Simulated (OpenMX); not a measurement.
# SnSeS (P1) in OpenMX: notebook

Runs on SnSeS. Level: PBE. Tasks: single point.

All numbers are computed with OpenMX 3.8.5; they aren't measurements. Logs are shortened: lines on timing, memory, paths and dates and some standing lists are left out, and cuts for length are marked.

### Step 1. The cell of the first run

The typed cell holds 3 atoms: a = 3.760 Å, b = 3.760 Å, c = 6.364 Å, α = 90.00°, β = 90.00°, γ = 120.00°.

The cell comes from a database or a generator and needn't be the stable form of this composition.

### Step 2. Single point, PBE (atoms moved at random, drawn with an rms of 0.05 Å)

Contents of SnSeS.dat:

```
System.CurrrentDirectory             ./
System.Name                          SnSeS
DATA.PATH                            ./DFT_DATA13
level.of.stdout                      1
level.of.fileout                     1
Species.Number                       3
<Definition.of.Atomic.Species
  Sn  Sn7.0-s3p2d2           Sn_PBE13
  Se  Se7.0-s3p2d2           Se_PBE13
  S   S7.0-s2p2d1f1          S_PBE13
Definition.of.Atomic.Species>

Atoms.Number                         3
Atoms.SpeciesAndCoordinates.Unit     FRAC
<Atoms.SpeciesAndCoordinates
    1  Sn    0.3249220000    0.6488380000    0.0049950000   7.000  7.000
    2  Se    0.0025770000    0.0064150000    0.7580380000   3.000  3.000
    3  S     0.6596950000    0.3278400000    0.2348170000   3.000  3.000
Atoms.SpeciesAndCoordinates>

Atoms.UnitVectors.Unit               Ang
<Atoms.UnitVectors
     3.7602027100    0.0000000000    0.0000000000
    -1.8801013550    3.2564310702    0.0000000000
     0.0000000000    0.0000000000    6.3640250100
Atoms.UnitVectors>

scf.XcType                           GGA-PBE
scf.SpinPolarization                 off
scf.ElectronicTemperature            580.226
scf.energycutoff                     500.0
scf.maxIter                          100
scf.EigenvalueSolver                 band
scf.Kgrid                            9 9 5
scf.Mixing.Type                      rmm-diisk
scf.Init.Mixing.Weight               0.05
scf.Min.Mixing.Weight                0.001
scf.Max.Mixing.Weight                0.3
scf.Mixing.History                   25
scf.Mixing.StartPulay                8
scf.criterion                        1.0e-8
scf.stress.tensor                    on
MD.Type                              nomd
```

Potentials or basis: OpenMX 2013 PBE set, Sn7.0-s3p2d2, Se7.0-s3p2d2, S7.0-s2p2d1f1, grid cutoff 500 Ry.

Launch:

```console
openmx SnSeS.dat -nt 1 > SnSeS.std
```

SnSeS.out:

```text
Required cutoff energy (Ryd) for 3D-grids = 500.0000
      Used cutoff energy (Ryd) for 3D-grids = 527.7683, 527.7683, 481.5007
  Num. of grids of a-, b-, and c-axes = 45, 45, 84

  Num.Grid1.    45
  Num.Grid2.    45
  Num.Grid3.    84

  Cell_Volume =    525.873798651592 (Bohr^3)
  GridVol     =      0.003091556723 (Bohr^3)
  Cell vectors (bohr) of the grid cell (gtv)
    gtv_a =  0.157905617409,  0.000000000000,  0.000000000000
    gtv_b = -0.078952808705,  0.136750276075,  0.000000000000
    gtv_c =  0.000000000000,  0.000000000000,  0.143169803016
    |gtv_a| =  0.157905617409
    |gtv_b| =  0.157905617408
    |gtv_c| =  0.143169803016

***********************************************************

***********************************************************
                  SCF history at MD= 1
***********************************************************

   SCF=   1  NormRD=  1.000000000000  Uele= -15.650453894516
   SCF=   2  NormRD=  1.264585468795  Uele= -15.729696681744
   SCF=   3  NormRD=  1.224051916722  Uele= -15.744451904572
   SCF=   4  NormRD=  0.634329399663  Uele= -15.969642825571
   SCF=   5  NormRD=  0.376296965738  Uele= -16.073788207953
   SCF=   6  NormRD=  0.246774444691  Uele= -16.123006177556
   SCF=   7  NormRD=  0.170416668479  Uele= -16.147304401467
   SCF=   8  NormRD=  0.120438735874  Uele= -16.159962907124
   SCF=   9  NormRD=  0.014585067939  Uele= -16.172880207992
   SCF=  10  NormRD=  0.008545304574  Uele= -16.181534090987
   SCF=  11  NormRD=  0.001263780077  Uele= -16.176915650087
   SCF=  12  NormRD=  0.000674550756  Uele= -16.177209841496
   SCF=  13  NormRD=  0.000275337271  Uele= -16.177182147247
   SCF=  14  NormRD=  0.000029036578  Uele= -16.177168822041
   SCF=  15  NormRD=  0.000001668761  Uele= -16.177153308608
   SCF=  16  NormRD=  0.000000321010  Uele= -16.177154075713
   SCF=  17  NormRD=  0.000000103787  Uele= -16.177154059757
   SCF=  18  NormRD=  0.000000013495  Uele= -16.177154053541

***********************************************************
        Total energy (Hartree) at MD = 1
***********************************************************

  Uele.        -16.177154053541

  Ukin.         58.126561088729
  UH0.        -816.913477278558
  UH1.           0.017213252006
  Una.         -47.583802888128
  Unl.          -8.442292367714
  Uxc0.         -9.055420454962
  Uxc1.         -9.055420454962
  Ucore.       741.293825356883
  Uhub.          0.000000000000
  Ucs.           0.000000000000
  Uzs.           0.000000000000
  Uzo.           0.000000000000
  Uef.           0.000000000000
  UvdW           0.000000000000
  Utot.        -91.612813746706
[... 40 lines left out ...]
    4   -0.98491178828980  -0.98491178828980
    5   -0.98470257794484  -0.98470257794484
    6   -0.64758642076774  -0.64758642076774
[... 35 lines left out ...]
   18    0.02186655221822   0.02186655221822
   19    0.03437854705366   0.03437854705366
   [... 39 higher levels ...]

   [... 200 further k-points ...]

   kloop=202
   k1=   0.00000 k2=  -0.00000 k3=   0.00000

    1   -0.98811828489995  -0.98811828489995
    2   -0.98768502748496  -0.98768502748496
    3   -0.98619067710277  -0.98619067710277
    4   -0.98562261664636  -0.98562261664636
    5   -0.98554251908454  -0.98554251908454
    6   -0.71383977673044  -0.71383977673044
[... 11 lines left out ...]
   18    0.10003887201920   0.10003887201920
   19    0.13266298058890   0.13266298058890
   [... 39 higher levels ...]

***********************************************************
                   Mulliken populations
***********************************************************

  Total spin moment (muB)   0.000000000

                    Up spin      Down spin     Sum           Diff
      1   Sn      6.625318252  6.625318252  13.250636504   0.000000000
      2   Se      3.195112481  3.195112481   6.390224963   0.000000000
      3    S      3.179569266  3.179569266   6.359138533   0.000000000

 Sum of MulP: up   =    13.00000 down          =    13.00000
              total=    26.00000 ideal(neutral)=    26.00000

  Decomposed Mulliken populations

    1   Sn          Up spin      Down spin     Sum           Diff
            multiple
  s           0    0.608702613  0.608702613   1.217405226   0.000000000
   sum over m      0.608702613  0.608702613   1.217405226   0.000000000
  s           1    0.006866590  0.006866590   0.013733180   0.000000000
   sum over m      0.006866590  0.006866590   0.013733180   0.000000000
  s           2   -0.007225844 -0.007225844  -0.014451688   0.000000000
   sum over m     -0.007225844 -0.007225844  -0.014451688   0.000000000
   sum over m+mul  0.608343359  0.608343359   1.216686719   0.000000000
  px          0    0.248063929  0.248063929   0.496127859   0.000000000
  py          0    0.247995323  0.247995323   0.495990646   0.000000000
  pz          0    0.246161617  0.246161617   0.492323234   0.000000000
   sum over m      0.742220869  0.742220869   1.484441738   0.000000000
  px          1   -0.005561128 -0.005561128  -0.011122257   0.000000000
  py          1   -0.004820652 -0.004820652  -0.009641305   0.000000000
  pz          1    0.000707830  0.000707830   0.001415661   0.000000000
[... 56 lines left out ...]
  py          0    0.696811889  0.696811889   1.393623779   0.000000000
  pz          0    0.763064870  0.763064870   1.526129740   0.000000000
   sum over m      2.152861453  2.152861453   4.305722905   0.000000000
  px          1    0.005522219  0.005522219   0.011044437   0.000000000
  py          1    0.005309334  0.005309334   0.010618668   0.000000000
  pz          1    0.010692520  0.010692520   0.021385040   0.000000000
   sum over m      0.021524073  0.021524073   0.043048145   0.000000000
   sum over m+mul  2.174385525  2.174385525   4.348771051   0.000000000
  d3z^2-r^2   0    0.006594627  0.006594627   0.013189255   0.000000000
  dx^2-y^2    0    0.008351905  0.008351905   0.016703809   0.000000000
  dxy         0    0.008445383  0.008445383   0.016890766   0.000000000
  dxz         0    0.014471591  0.014471591   0.028943182   0.000000000
  dyz         0    0.013836553  0.013836553   0.027673106   0.000000000
   sum over m      0.051700059  0.051700059   0.103400119   0.000000000
   sum over m+mul  0.051700059  0.051700059   0.103400119   0.000000000
  f5z^2-3r^2  0    0.002438859  0.002438859   0.004877718   0.000000000
  f5xz^2-xr^2 0   -0.001713060 -0.001713060  -0.003426121   0.000000000
  f5yz^2-yr^2 0   -0.000543235 -0.000543235  -0.001086470   0.000000000
  fzx^2-zy^2  0    0.001481938  0.001481938   0.002963875   0.000000000
  fxyz        0    0.001940476  0.001940476   0.003880953   0.000000000
  fx^3-3*xy^2 0   -0.007216777 -0.007216777  -0.014433554   0.000000000
  f3yx^2-y^3  0    0.000064825  0.000064825   0.000129650   0.000000000
   sum over m     -0.003546974 -0.003546974  -0.007093949   0.000000000
   sum over m+mul -0.003546974 -0.003546974  -0.007093949   0.000000000

***********************************************************
       xyz-coordinates (Ang) and forces (Hartree/Bohr)
***********************************************************

<coordinates.forces
  3
    1    Sn     0.00189   2.11290   0.03179  -0.001414644521  0.008899636542  0.006257841536
    2    Se    -0.00237   0.02089   4.82417  -0.000003434036 -0.007011749135 -0.015440430534
    3     S     1.86421   1.06759   1.49438   0.001457512446 -0.001802175759  0.009032608562
coordinates.forces>

***********************************************************
       Fractional coordinates of the final structure
***********************************************************

     1     Sn     0.32492200000000   0.64883800000000   0.00499500000000
     2     Se     0.00257700000000   0.00641500000000   0.75803800000000
     3      S     0.65969500000000   0.32784000000000   0.23481700000000
```

SnSeS.std:

```text
*******************************************************
 Welcome to OpenMX   Ver. 3.8.5
 Copyright (C), 2002-2014, T. Ozaki
 OpenMX comes with ABSOLUTELY NO WARRANTY.
 This is free software, and you are welcome to
 redistribute it under the constitution of the GNU-GPL.
*******************************************************
[... 229 lines left out ...]
  Uzs   =       0.000000000000
  Uzo   =       0.000000000000
  Uef   =       0.000000000000
  UvdW  =       0.000000000000
  Utot  =     -91.612813746706

*******************************************************
             MD or geometry opt. at MD = 1
*******************************************************

outputting data on grids to files...

The calculation was normally finished.
```

Wall time 2 min (1 thread of Arm Neoverse V2, shared host); peak memory 1.1 GiB.

Results:

```
Free energy            : -2492.9117 eV
Pressure               : 3.7 GPa
Largest force          : 0.872 eV/Å
Band gap on the k mesh : 0.95 eV, indirect (least direct gap 1.42 eV)
Mulliken charges       : Sn +0.75; Se -0.39; S -0.36 e
```

Forces on the atoms (eV/Å):
```
Sn  -0.073  0.458  0.322
Se   0.000 -0.361 -0.794
S    0.075 -0.093  0.464
```

Levels at points of the mesh, in eV from the valence-band top:
| k point | band 10 | band 11 | band 12 | band 13 | band 14 | band 15 | band 16 | band 17 |
| --- | --- | --- | --- | --- | --- | --- | --- | --- |
| (0.00, 0.00, 0.00) | -0.84 | -0.34 | -0.22 | -0.04 | 1.38 | 3.40 | 4.80 | 4.95 |

Caveat: Mulliken charges move with the basis; spin-orbit coupling is left out, which moves the levels of the heavy elements; an odd mesh through Γ misses points on the zone boundary, where band edges often lie; the basis of atomic orbitals isn't converged, which shifts pressures, moduli and gaps.

### Step 3. Single point, PBE (atoms moved at random, drawn with an rms of 0.05 Å)

Edit SnSeS.dat of step 2 so:

```diff
@@ -4,3 +4,3 @@
 level.of.stdout                      1
-level.of.fileout                     1
+level.of.fileout                     0
 Species.Number                       3
@@ -33,3 +33,3 @@
 scf.EigenvalueSolver                 band
-scf.Kgrid                            9 9 5
+scf.Kgrid                            3 3 3
 scf.Mixing.Type                      rmm-diisk
```

Potentials or basis: OpenMX 2013 PBE set, Sn7.0-s3p2d2, Se7.0-s3p2d2, S7.0-s2p2d1f1, grid cutoff 500 Ry.

Launch:

```console
openmx SnSeS.dat -nt 1 > SnSeS.std
```

SnSeS.out:

```text
Required cutoff energy (Ryd) for 3D-grids = 500.0000
      Used cutoff energy (Ryd) for 3D-grids = 527.7683, 527.7683, 481.5007
  Num. of grids of a-, b-, and c-axes = 45, 45, 84

  Num.Grid1.    45
  Num.Grid2.    45
  Num.Grid3.    84

  Cell_Volume =    525.873798651592 (Bohr^3)
  GridVol     =      0.003091556723 (Bohr^3)
  Cell vectors (bohr) of the grid cell (gtv)
    gtv_a =  0.157905617409,  0.000000000000,  0.000000000000
    gtv_b = -0.078952808705,  0.136750276075,  0.000000000000
    gtv_c =  0.000000000000,  0.000000000000,  0.143169803016
    |gtv_a| =  0.157905617409
    |gtv_b| =  0.157905617408
    |gtv_c| =  0.143169803016

***********************************************************

***********************************************************
[... 250 lines left out ...]
  dxz         0    0.014346539  0.014346539   0.028693079   0.000000000
  dyz         0    0.013697412  0.013697412   0.027394824   0.000000000
   sum over m      0.048973307  0.048973307   0.097946614   0.000000000
   sum over m+mul  0.048973307  0.048973307   0.097946614   0.000000000
  f5z^2-3r^2  0    0.002114737  0.002114737   0.004229473   0.000000000
  f5xz^2-xr^2 0   -0.002168464 -0.002168464  -0.004336928   0.000000000
  f5yz^2-yr^2 0   -0.000999127 -0.000999127  -0.001998254   0.000000000
  fzx^2-zy^2  0    0.001213900  0.001213900   0.002427800   0.000000000
  fxyz        0    0.001560738  0.001560738   0.003121475   0.000000000
  fx^3-3*xy^2 0   -0.008617292 -0.008617292  -0.017234584   0.000000000
  f3yx^2-y^3  0    0.000944439  0.000944439   0.001888877   0.000000000
   sum over m     -0.005951070 -0.005951070  -0.011902141   0.000000000
   sum over m+mul -0.005951070 -0.005951070  -0.011902141   0.000000000

***********************************************************
       xyz-coordinates (Ang) and forces (Hartree/Bohr)
***********************************************************

<coordinates.forces
  3
    1    Sn     0.00189   2.11290   0.03179  -0.001360329157  0.008724230537  0.005667835138
    2    Se    -0.00237   0.02089   4.82417   0.000031438832 -0.006848303817 -0.012430255338
    3     S     1.86421   1.06759   1.49438   0.001368322522 -0.001789678675  0.006608950318
coordinates.forces>

***********************************************************
       Fractional coordinates of the final structure
***********************************************************

     1     Sn     0.32492200000000   0.64883800000000   0.00499500000000
     2     Se     0.00257700000000   0.00641500000000   0.75803800000000
     3      S     0.65969500000000   0.32784000000000   0.23481700000000
```

SnSeS.std:

```text
*******************************************************
 Welcome to OpenMX   Ver. 3.8.5
 Copyright (C), 2002-2014, T. Ozaki
 OpenMX comes with ABSOLUTELY NO WARRANTY.
 This is free software, and you are welcome to
 redistribute it under the constitution of the GNU-GPL.
*******************************************************
[... 229 lines left out ...]
  Uzs   =       0.000000000000
  Uzo   =       0.000000000000
  Uef   =       0.000000000000
  UvdW  =       0.000000000000
  Utot  =     -91.599371940801

*******************************************************
             MD or geometry opt. at MD = 1
*******************************************************

outputting data on grids to files...

The calculation was normally finished.
```

It took 91 s on 1 thread of Arm Neoverse V2, shared host; peak memory 1.1 GiB.

Results:

| Item | Value |
| --- | --- |
| Free energy | -2492.5459 eV |
| Pressure | 5.0 GPa |
| Largest force | 0.730 eV/Å |
| Band gap on the k mesh | 1.27 eV, indirect (least direct gap 1.38 eV) |
| Mulliken charges | Sn +0.75; Se -0.39; S -0.35 e |

Forces in eV/Å, atoms in the order of the input:
```
Sn  -0.070  0.449  0.291
Se   0.002 -0.352 -0.639
S    0.070 -0.092  0.340
```

Levels at points of the mesh, in eV from the valence-band top:
| k point | band 11 | band 12 | band 13 | band 14 | band 15 | band 16 |
| --- | --- | --- | --- | --- | --- | --- |
| (0.00, 0.00, 0.00) | -0.34 | -0.22 | -0.03 | 1.35 | 3.37 | 4.76 |

Caveat: the k mesh is coarse (spacing up to 0.64 Å⁻¹), so the values aren't converged; Mulliken charges move with the basis; spin-orbit coupling is left out, which moves the levels of the heavy elements; an odd mesh through Γ misses points on the zone boundary, where band edges often lie; the basis of atomic orbitals isn't converged, which shifts pressures, moduli and gaps.

(Part 1 of 2 ends here.)
